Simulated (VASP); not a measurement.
**HoSe: equation of state with PBE**

Crystal: HoSe.

```
Ho Se
1.0
     0.00000    2.84000    2.84000
     2.84000    0.00000    2.84000
     2.84000    2.84000    0.00000
Ho Se
1 1
Direct
  0.00000 0.00000 0.00000
  0.50000 0.50000 0.50000
```

| Quantity | Value |
| --- | --- |
| Program | VASP 6.6.1 |
| Task | equation of state |
| Functional | PBE |
| Potentials or basis | VASP PAW PBE potentials, release 64 (Ho, Se) |
| Cutoff | 520 eV |
| k mesh | 8 × 8 × 8 |
| Occupations | fermi-dirac, width 0.05 eV |
| Spin | collinear spin, ferromagnetic start |
| Starting moments | [4.0, 0.0] μB |

- Equilibrium volume: 25.00 Å³/atom (rough: see the caveat)
- Bulk modulus: 58 GPa (rough)

Energy against volume, from the lowest point:
```csv
volume (Å³/atom),energy (meV/atom)
21.532,111.19
21.990,79.53
22.448,53.83
22.906,33.53
23.364,18.11
23.823,7.07
24.281,0.00
```

All runs of the series together: 12 min on 1 thread of Intel(R) Xeon(R) Platinum 8559C (Emerald Rapids) (shared host).

Caveat: the magnetic or orbital state may not be the lowest; the minimum lies near or beyond the end of the volumes run; without U or exact exchange the f levels are misplaced, which can close gaps and shift moments and volumes. The state reached can hang on the start; a lower one may exist.
